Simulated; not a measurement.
# ZnAg (Pm-3m): reference runs

Reference runs on ZnAg: the cell as given and a disturbed copy.

Everything below comes from runs of the program. Logs are shortened: lines on timing, memory, paths and dates and some standing lists are left out, and cuts for length are marked.

## (1) The structure

It takes space group Pm-3m (No. 221, cubic). The conventional cell has a = 3.156 Å, b = 3.156 Å, c = 3.156 Å, α = 90.00°, β = 90.00°, γ = 90.00°. Ag (site symmetry m-3m) is surrounded by 8 Zn at 2.73 Å. Zn (site symmetry m-3m) has 8 Ag at 2.73 Å as nearest neighbours.

## (2) Single point, PBE

The input, input.yaml:

```yaml
crystal:
  lattice:
    - [3.156, 0.0, 0.0]
    - [0.0, 3.156, 0.0]
    - [0.0, 0.0, 3.156]
  atoms:
    - { symbol: Ag, position: [0.0, 0.0, 0.0] }
    - { symbol: Zn, position: [0.5, 0.5, 0.5] }
kpoints:
  mp_grid: { grid: [8, 8, 8] }
scf:
  occupations: { method: fermi_dirac, width: 0.05 }
hamiltonian:
  xc: pbe
  pseudopotentials: { kind: all_electron, lapw: { basis_error: 0.001 } }
output:
  forces: true
  stress: true
  eigenvalues: true
  populations: true
```

Potentials or basis: all-electron LAPW, scalar-relativistic.

On the command line:

```
dft run input.yaml --threads 1 --pin off --max-ram 3072MiB --backend cpu --events-out ev --progress --plain --runs-dir out
```

The log of the run:

```text
Warning: RAYON_NUM_THREADS=1 ignored (pool sized by the plan → 1); use --threads N
Ag: projections on atomic orbitals take those of the free atom 1s2 2s2 2p6 3s2 3p6 3d10 4s2 4p6 4d10 5s1, of charge +0.00 (hamiltonian.pseudopotentials.projection_atoms)
Zn: projections on atomic orbitals take those of the free atom 1s2 2s2 2p6 3s2 3p6 3d10 4s2, of charge +0.00 (hamiltonian.pseudopotentials.projection_atoms)
LAPW: plane waves up to 8.282 Å⁻¹, error target 1.0e-3 eV per atom; small_component_spin mean_spin; Zn in spheres of 1.340 Å, 20 of its electrons in bands, Dirac shells []; Ag in spheres of 1.393 Å, 19 of its electrons in bands, Dirac shells [] (how accurate: hamiltonian.pseudopotentials.lapw.basis_error, Limitations)
Engine: dft, x86_64-unknown-linux-gnu
Pseudopotentials: kind: all_electron
Pseudopotential: Ag, LAPW, valence charge 19, lapw/all_electron/scalar/gaussian/Ag, Koelling and Harmon's equation, gaussian nucleus
Pseudopotential: Zn, LAPW, valence charge 20, lapw/all_electron/scalar/gaussian/Zn, Koelling and Harmon's equation, gaussian nucleus
Functional definition: PBE
  parameter kappa = 0.804
  parameter beta = 0.06672455060314922
  exchange = pbe_x(kappa = kappa, mu = beta*pi^2/3)
  correlation = pbe_c(beta = beta)
Crystal: 2 atoms, lattice volume = 31.435 Å³
Basis set: ecut = 261.32087284348853 eV, 305 PW (Γ), exchange–correlation at level 2
Bands: 24, of which v1, the nominal top of the filled ones, is band 20 counted from 1 (19 counted from 0)
Symmetry: 48 space group operations
Space group: Pm-3m (ITA 221), of the structure as read, at distance tolerance 3.2e-5 Å
k-points: 35 of 512
Non-local potential: Ag, projectors of the file, none
Non-local potential: Zn, projectors of the file, none
Initial density: superposition of atomic densities (chi_scale 0.1, normalization cell, long waves kept (reshape's long-wave potential 0.00 eV rms))
Initial wavefunctions: plane waves of lowest kinetic energy (no species holds an atomic orbital)
Functional: x = pbe(κ = 0.804, μ = 0.2195149727645171), c = pbe(β = 0.06672455060314922)
iter 1 solved again at ethr=3.49e-4 eV; its pass at ethr=1.00e-1 eV (dr2=1.36e-1 eV) is discarded
SCF iter   1: F=—  HF=-193529.851330 eV  |F-HF|=—  |Δ(HF+E_count)|=         —  Δρ=2.46e-2  dr2=1.37e-1  ethr=3.49e-4  ⟨swp⟩=2.8  Hψ=5760  notcnv=0
preconditioner: auto → Resta (q_TF=auto, 2.828 Å⁻¹)  ε∞=7.8  [insulator: Δε(μ)=0.187 eV  Ē_g=12.193 eV  σ=0.050 eV  W_gap=0.72  n_scr=18 (ndim 8)  ℏωp=31.8 eV  f_vac=0.000  D(μ)=0.63/eV (n_scr^D=0)  ε∞_Penn≈7.8]
SCF iter   2: F=—  HF=-193529.554291 eV  |F-HF|=—  |Δ(HF+E_count)|=   2.97e-1  Δρ=8.10e-3  dr2=2.90e-2  ethr=3.49e-4  ⟨swp⟩=3.0  Hψ=2718  notcnv=0
SCF iter   3: F=—  HF=-193529.432225 eV  |F-HF|=—  |Δ(HF+E_count)|=   1.22e-1  Δρ=7.87e-3  dr2=1.60e-2  ethr=7.44e-5  ⟨swp⟩=2.9  Hψ=2608  notcnv=0
SCF iter   4: F=—  HF=-193529.428496 eV  |F-HF|=—  |Δ(HF+E_count)|=   3.73e-3  Δρ=2.77e-3  dr2=2.41e-3  ethr=4.10e-5  ⟨swp⟩=2.0  Hψ=2377  notcnv=0
SCF iter   5: F=—  HF=-193529.426846 eV  |F-HF|=—  |Δ(HF+E_count)|=   1.65e-3  Δρ=2.10e-3  dr2=1.56e-3  ethr=6.17e-6  ⟨swp⟩=2.0  Hψ=2366  notcnv=0
iter 6 solved again at ethr=3.75e-7 eV; its pass at ethr=3.99e-6 eV (dr2=1.46e-4 eV) is discarded
SCF iter   6: F=—  HF=-193529.427068 eV  |F-HF|=—  |Δ(HF+E_count)|=   2.22e-4  Δρ=6.24e-4  dr2=1.46e-4  ethr=3.75e-7  ⟨swp⟩=2.0  Hψ=4060  notcnv=0
SCF iter   7: F=—  HF=-193529.427091 eV  |F-HF|=—  |Δ(HF+E_count)|=   2.35e-5  Δρ=1.46e-4  dr2=6.31e-6  ethr=3.75e-7  ⟨swp⟩=2.0  Hψ=2366  notcnv=0
SCF iter   8: F=—  HF=-193529.427091 eV  |F-HF|=—  |Δ(HF+E_count)|=   6.07e-7  Δρ=2.39e-5  dr2=1.19e-7  ethr=1.62e-8  ⟨swp⟩=2.0  Hψ=2366  notcnv=0
SCF iter   9: F=-193529.427091 eV  HF=-193529.427091 eV  |F-HF|=1.78e-9  |Δ(HF+E_count)|=   2.17e-8  Δρ=4.15e-6  dr2=8.56e-9  ethr=3.05e-10  ⟨swp⟩=2.3  Hψ=2379  notcnv=0
SCF 1 converged in 9 iterations: F = -193529.427091 eV  dr2 = 8.56e-9
SCF converged after 9 iterations
Free energy (F): -193529.427091 eV
Harris-Foulkes:  -193529.427091 eV  (|F-HF|=1.78e-9)
Internal energy: -193529.424580 eV  (E = F + TS)
E sigma→0 (E₀):  -193529.425836 eV
Entropy (-TS):   -0.002510 eV (-1.255 meV/atom)
Fermi energy:    17.002204 eV
--- Per-component energies (eV) ---
  E_band       = -723.369340
  E_kinetic    = 201021.765141
  E_xc         = -6017.149001
  E_electrostatic = -388534.040720  (all electrons and nuclei)
  E_smearing   = -0.002510  (= −TS)
  E_closure    = 0.000000  (closes the sum)
  E_atoms      = -193525.499453  (free atoms, spherical and without spin; not in F)
  Σ components = -193529.427091   (vs F -193529.427091, Δ=0.00e0)
  Basis errors (estimates in eV, not in F): energy 2.6e-4 per atom: plane waves 2.4e-4 (1.3e-4 summed), levels above the bands 2.1e-45, relativity 3.1e-8, radial functions 1.8e-5, core shells 1.3e-6; eigenvalues (radial functions only) 1.8e-6; not estimated: angular momenta, meshes, grids; target (lapw.basis_error) 1.0e-3; muffin-tin radii Zn 1.340 Å, Ag 1.393 Å
--- Forces (eV/Å), atoms counted from 1 ---
  atom   1  Ag     0.00000000     0.00000000     0.00000000
  atom   2  Zn    -0.00000000     0.00000000    -0.00000000
  max |Σ_I F_I| component: 1.51e-30 eV/Å
--- Stress (GPa, compression-positive) ---
        2.813328       0.000000       0.000000
        0.000000       2.813328      -0.000000
        0.000000      -0.000000       2.813328
  P = ⅓ Tr σ = 2.8133 GPa (28.133 kbar)
--- Band table (eV; the first three rows and the last of 35) ---
  k-point 0: bands = ["-109.1539", "-75.4479", "-63.3134", "-63.3134", "-63.3134", "-38.8985", "-38.8985", "-38.8985", "7.7399", "9.2966", "9.2966", "9.8900", "9.8900", "9.8900", "11.7453", "11.7453", "12.8865", "12.8865", "12.8865", "22.5309", "22.5309", "22.5309", "27.5028", "28.2271"]
  k-point 1: bands = ["-109.1539", "-75.4477", "-63.3137", "-63.3134", "-63.3134", "-38.9028", "-38.8981", "-38.8981", "7.9965", "9.3439", "9.3644", "9.8856", "9.8856", "9.9093", "11.7110", "11.8041", "12.7561", "12.7561", "12.8675", "20.7600", "22.9602", "22.9602", "27.8280", "28.2072"]
  k-point 2: bands = ["-109.1538", "-75.4471", "-63.3143", "-63.3133", "-63.3133", "-38.9134", "-38.8974", "-38.8974", "8.7197", "9.4653", "9.5443", "9.8769", "9.8769", "9.9569", "11.6207", "11.9507", "12.4611", "12.4611", "12.8205", "18.0171", "24.1501", "24.1501", "28.0679", "28.1527"]
  k-point 34: bands = ["-109.1537", "-75.4434", "-63.3150", "-63.3150", "-63.3150", "-38.9231", "-38.9231", "-38.9231", "9.6208", "9.6208", "9.6208", "10.1923", "10.1923", "10.9986", "10.9986", "10.9986", "13.2754", "13.2754", "18.8682", "21.3051", "21.3051", "21.3051", "21.9129", "21.9129"]
--- Löwdin populations: 2 sites ---
  site symbol       q [e]
     0     Ag     47.1159
     1     Zn     29.2518
  spilling = 0.008212 (of n_electrons = 77.000000)
```

populations.tsv:

```text
# site	symbol	l	j	q
# orbitals = lowdin
# n_electrons = 77.000000
# spilling = 0.008212
# projection_atom_Ag: 1s2 2s2 2p6 3s2 3p6 3d10 4s2 4p6 4d10 5s1
# projection_atom_Zn: 1s2 2s2 2p6 3s2 3p6 3d10 4s2
0	Ag	0_1S	-	2.000000
0	Ag	0_2S	-	1.999981
0	Ag	0_3S	-	1.999695
0	Ag	0_4S	-	1.994710
0	Ag	0_5S	-	1.266835
0	Ag	1_2P	-	6.000000
0	Ag	1_3P	-	5.999996
0	Ag	1_4P	-	5.999261
0	Ag	2_3D	-	9.999999
0	Ag	2_4D	-	9.855420
1	Zn	0_1S	-	1.999996
1	Zn	0_2S	-	1.999815
1	Zn	0_3S	-	1.995359
1	Zn	0_4S	-	1.277621
1	Zn	1_2P	-	5.999999
1	Zn	1_3P	-	5.999635
1	Zn	2_3D	-	9.979329
```

Wall time 13 s (1 thread of Intel Xeon Platinum 8488C (Sapphire Rapids), shared host); peak memory 0.34 GiB.

Results:

```yaml
Free_energy: -193529.4271 eV
Pressure: 2.8 GPa
Band_gap_on_the_k_mesh: none (metal or under the smearing width)
```

Levels at points of the mesh, in eV from the Fermi level:
| k point | band 15 | band 16 | band 17 | band 18 | band 19 | band 20 | band 21 | band 22 | band 23 | band 24 |
| --- | --- | --- | --- | --- | --- | --- | --- | --- | --- | --- |
| (0.00, 0.00, 0.00) | -5.26 | -5.26 | -4.12 | -4.12 | -4.12 | 5.53 | 5.53 | 5.53 | 10.50 | 11.22 |
| (0.00, 0.00, -0.50) | -5.53 | -4.98 | -4.92 | -4.92 | -4.25 | -2.41 | 10.68 | 10.68 | 11.05 | 11.60 |
| (0.00, -0.50, -0.50) | -4.93 | -4.31 | -4.31 | -3.76 | -1.41 | -1.41 | 1.60 | 2.43 | 10.97 | 13.35 |
| (-0.50, -0.50, -0.50) | -6.00 | -6.00 | -3.73 | -3.73 | 1.87 | 4.30 | 4.30 | 4.30 | 4.91 | 4.91 |

## (3) Equation of state, PBE

Potentials or basis: all-electron LAPW, scalar-relativistic.

No new run: the results of the series are fitted here.

Results:

- Equilibrium volume: 16.17 Å³/atom
- Bulk modulus: 92 GPa
- Pressure derivative of the bulk modulus: 5.4

Energy against volume, from the lowest point:
```tsv
volume (Å³/atom)	energy (meV/atom)
14.774	41.48
15.089	23.65
15.403	11.20
15.717	3.51
16.032	0.00
16.346	0.20
16.660	3.67
```

## (4) Single point, PBE (atoms moved at random, drawn with an rms of 0.05 Å)

Edit input.yaml of step 2 so:

```diff
@@ -6,4 +6,4 @@
   atoms:
-    - { symbol: Ag, position: [0.0, 0.0, 0.0] }
-    - { symbol: Zn, position: [0.5, 0.5, 0.5] }
+    - { symbol: Ag, position: [-0.009136, 0.001567, 0.015405] }
+    - { symbol: Zn, position: [0.510262, 0.506204, 0.496139] }
 kpoints:
```

Potentials or basis: all-electron LAPW, scalar-relativistic.

On the command line:

```
dft run input.yaml --threads 1 --pin off --max-ram 3072MiB --backend cpu --events-out ev --progress --plain --runs-dir out
```

The log of the run:

```text
Warning: RAYON_NUM_THREADS=1 ignored (pool sized by the plan → 1); use --threads N
Ag: projections on atomic orbitals take those of the free atom 1s2 2s2 2p6 3s2 3p6 3d10 4s2 4p6 4d10 5s1, of charge +0.00 (hamiltonian.pseudopotentials.projection_atoms)
Zn: projections on atomic orbitals take those of the free atom 1s2 2s2 2p6 3s2 3p6 3d10 4s2, of charge +0.00 (hamiltonian.pseudopotentials.projection_atoms)
LAPW: plane waves up to 8.570 Å⁻¹, error target 1.0e-3 eV per atom; small_component_spin mean_spin; Zn in spheres of 1.303 Å, 20 of its electrons in bands, Dirac shells []; Ag in spheres of 1.352 Å, 29 of its electrons in bands, Dirac shells [] (how accurate: hamiltonian.pseudopotentials.lapw.basis_error, Limitations)
[... 2 set-up lines as earlier in the session ...]
Pseudopotential: Ag, LAPW, valence charge 29, lapw/all_electron/scalar/gaussian/Ag, Koelling and Harmon's equation, gaussian nucleus
[... 6 set-up lines as earlier in the session ...]
Crystal: 2 atoms, lattice volume = 31.435 Å³
Basis set: ecut = 279.8097187376919 eV, 341 PW (Γ), exchange–correlation at level 2
Bands: 30, of which v1, the nominal top of the filled ones, is band 25 counted from 1 (24 counted from 0)
Symmetry: 1 space group operations
Space group: P1 (ITA 1), of the structure as read, at distance tolerance 3.2e-5 Å
k-points: 260 of 512 (time reversal used)
[... 5 set-up lines as earlier in the session ...]
iter 1 solved again at ethr=3.79e-4 eV; its pass at ethr=1.00e-1 eV (dr2=1.86e-1 eV) is discarded
SCF iter   1: F=—  HF=-193529.837990 eV  |F-HF|=—  |Δ(HF+E_count)|=         —  Δρ=2.80e-2  dr2=1.86e-1  ethr=3.79e-4  ⟨swp⟩=2.7  Hψ=49545  notcnv=0
preconditioner: auto → Resta (q_TF=auto, 2.938 Å⁻¹)  ε∞=6.8  [insulator: Δε(μ)=0.184 eV  Ē_g=13.239 eV  σ=0.050 eV  W_gap=0.72  n_scr=18 (ndim 8)  ℏωp=31.8 eV  f_vac=0.000  D(μ)=0.64/eV (n_scr^D=0)  ε∞_Penn≈6.8]
SCF iter   2: F=—  HF=-193529.530379 eV  |F-HF|=—  |Δ(HF+E_count)|=   3.08e-1  Δρ=8.60e-3  dr2=3.18e-2  ethr=3.79e-4  ⟨swp⟩=2.4  Hψ=23520  notcnv=0
SCF iter   3: F=—  HF=-193529.418145 eV  |F-HF|=—  |Δ(HF+E_count)|=   1.12e-1  Δρ=9.00e-3  dr2=2.18e-2  ethr=6.49e-5  ⟨swp⟩=2.0  Hψ=23337  notcnv=0
SCF iter   4: F=—  HF=-193529.414792 eV  |F-HF|=—  |Δ(HF+E_count)|=   3.35e-3  Δρ=3.28e-3  dr2=3.49e-3  ethr=4.46e-5  ⟨swp⟩=2.0  Hψ=21114  notcnv=0
SCF iter   5: F=—  HF=-193529.412468 eV  |F-HF|=—  |Δ(HF+E_count)|=   2.32e-3  Δρ=2.39e-3  dr2=2.02e-3  ethr=7.12e-6  ⟨swp⟩=2.0  Hψ=21985  notcnv=0
iter 6 solved again at ethr=2.74e-7 eV; its pass at ethr=4.12e-6 eV (dr2=1.34e-4 eV) is discarded
SCF iter   6: F=—  HF=-193529.412865 eV  |F-HF|=—  |Δ(HF+E_count)|=   3.97e-4  Δρ=6.15e-4  dr2=1.34e-4  ethr=2.74e-7  ⟨swp⟩=2.0  Hψ=37726  notcnv=0
SCF iter   7: F=—  HF=-193529.412892 eV  |F-HF|=—  |Δ(HF+E_count)|=   2.70e-5  Δρ=1.52e-4  dr2=5.45e-6  ethr=2.74e-7  ⟨swp⟩=2.0  Hψ=21985  notcnv=0
SCF iter   8: F=—  HF=-193529.412892 eV  |F-HF|=—  |Δ(HF+E_count)|=   1.49e-7  Δρ=2.47e-5  dr2=1.31e-7  ethr=1.11e-8  ⟨swp⟩=2.0  Hψ=21990  notcnv=0
SCF iter   9: F=-193529.412892 eV  HF=-193529.412892 eV  |F-HF|=1.19e-8  |Δ(HF+E_count)|=   4.71e-9  Δρ=3.75e-6  dr2=3.69e-9  ethr=2.66e-10  ⟨swp⟩=2.8  Hψ=22245  notcnv=0
SCF 1 converged in 9 iterations: F = -193529.412892 eV  dr2 = 3.69e-9
SCF converged after 9 iterations
Free energy (F): -193529.412892 eV
Harris-Foulkes:  -193529.412892 eV  (|F-HF|=1.19e-8)
Internal energy: -193529.410363 eV  (E = F + TS)
E sigma→0 (E₀):  -193529.411627 eV
Entropy (-TS):   -0.002529 eV (-1.264 meV/atom)
Fermi energy:    17.004650 eV
--- Per-component energies (eV) ---
  E_band       = -4111.272423
  E_kinetic    = 201021.941852
  E_xc         = -6017.171335
  E_electrostatic = -388534.180879  (all electrons and nuclei)
  E_smearing   = -0.002529  (= −TS)
  E_closure    = 0.000000  (closes the sum)
  E_atoms      = -193525.499453  (free atoms, spherical and without spin; not in F)
  Σ components = -193529.412892   (vs F -193529.412892, Δ=0.00e0)
  Basis errors (estimates in eV, not in F): energy 2.8e-4 per atom: plane waves 2.6e-4 (1.4e-4 summed), levels above the bands 3.2e-59, relativity 3.9e-8, radial functions 2.1e-5, core shells 3.4e-8; eigenvalues (radial functions only) 5.1e-6; not estimated: angular momenta, meshes, grids; target (lapw.basis_error) 1.0e-3; muffin-tin radii Zn 1.303 Å, Ag 1.352 Å
--- Forces (eV/Å), atoms counted from 1 ---
  atom   1  Ag     0.22746113     0.05525082    -0.22596454
  atom   2  Zn    -0.22745678    -0.05524969     0.22596045
  max |Σ_I F_I| component: 4.34e-6 eV/Å
--- Stress (GPa, compression-positive) ---
        3.076727       0.071192      -0.291292
        0.071192       3.215100      -0.070719
       -0.291292      -0.070719       3.078692
  P = ⅓ Tr σ = 3.1235 GPa (31.235 kbar)
--- Band table (eV; the first three rows and the last of 260) ---
  k-point 0: bands = ["-338.7823", "-338.7817", "-338.7817", "-338.7729", "-338.7727", "-109.1547", "-75.4524", "-63.3149", "-63.3142", "-63.3139", "-38.9044", "-38.9035", "-38.9017", "7.7393", "9.2909", "9.2960", "9.8799", "9.8905", "9.8923", "11.7352", "11.7417", "12.8781", "12.8782", "12.8835", "22.5337", "22.5486", "22.5527", "27.4794", "28.2072", "28.2221"]
  k-point 1: bands = ["-338.7823", "-338.7817", "-338.7817", "-338.7729", "-338.7727", "-109.1547", "-75.4522", "-63.3150", "-63.3142", "-63.3140", "-38.9076", "-38.9035", "-38.9022", "7.9956", "9.3382", "9.3627", "9.8797", "9.8860", "9.9064", "11.7060", "11.7959", "12.7502", "12.7508", "12.8628", "20.7713", "22.9625", "22.9773", "27.8117", "28.1989", "30.1149"]
  k-point 2: bands = ["-338.7823", "-338.7817", "-338.7817", "-338.7729", "-338.7727", "-109.1547", "-75.4517", "-63.3154", "-63.3142", "-63.3141", "-38.9179", "-38.9028", "-38.9016", "8.7176", "9.4570", "9.5426", "9.8717", "9.8765", "9.9513", "11.6177", "11.9428", "12.4573", "12.4610", "12.8180", "18.0241", "24.1508", "24.1582", "28.0489", "28.1463", "33.3586"]
  k-point 259: bands = ["-338.7823", "-338.7817", "-338.7817", "-338.7729", "-338.7727", "-109.1545", "-75.4480", "-63.3164", "-63.3158", "-63.3154", "-38.9290", "-38.9281", "-38.9263", "9.6171", "9.6195", "9.6199", "10.1907", "10.1907", "10.9861", "10.9953", "10.9965", "13.2693", "13.2703", "18.8755", "21.1718", "21.2047", "21.3019", "21.9175", "22.0190", "22.0568"]
--- Löwdin populations: 2 sites ---
  site symbol       q [e]
     0     Ag     47.1161
     1     Zn     29.2522
  spilling = 0.008205 (of n_electrons = 77.000000)
```

populations.tsv:

```text
# site	symbol	l	j	q
# orbitals = lowdin
# n_electrons = 77.000000
# spilling = 0.008205
# projection_atom_Ag: 1s2 2s2 2p6 3s2 3p6 3d10 4s2 4p6 4d10 5s1
# projection_atom_Zn: 1s2 2s2 2p6 3s2 3p6 3d10 4s2
0	Ag	0_1S	-	2.000000
0	Ag	0_2S	-	1.999981
0	Ag	0_3S	-	1.999693
0	Ag	0_4S	-	1.994673
0	Ag	0_5S	-	1.267061
0	Ag	1_2P	-	6.000000
0	Ag	1_3P	-	5.999996
0	Ag	1_4P	-	5.999248
0	Ag	2_3D	-	9.999999
0	Ag	2_4D	-	9.855408
1	Zn	0_1S	-	1.999996
1	Zn	0_2S	-	1.999814
1	Zn	0_3S	-	1.995329
1	Zn	0_4S	-	1.278083
1	Zn	1_2P	-	5.999999
1	Zn	1_3P	-	5.999631
1	Zn	2_3D	-	9.979315
```

Run time: 1.9 min. Hardware: 1 thread of Intel Xeon Platinum 8488C (Sapphire Rapids), shared host; peak memory 0.78 GiB.

What came out:

- Free energy: -193529.4129 eV
- Pressure: 3.1 GPa
- Largest force: 0.325 eV/Å
- Band gap on the k mesh: none (metal or under the smearing width)

Forces on the atoms (eV/Å):
```
Ag   0.227  0.055 -0.226
Zn  -0.227 -0.055  0.226
```

## (5) Overview

```tsv
task	cell	cutoff (eV)	basis error allowed	gap on the mesh (eV)	pressure (GPa)
single point	as given	261	0.001 eV/atom	none	2.8
equation of state	as given	-	0.0005 eV/atom	-	-
single point	atoms moved at random, drawn with an rms of 0.05 Å	280	0.001 eV/atom	none	3.1
```

Alike in all rows: level PBE; potentials or basis all-electron LAPW, scalar-relativistic; no spin polarisation; k mesh 8 × 8 × 8; smearing fermi-dirac 0.05 eV.

Compare energies only between runs with the same functional and basis.
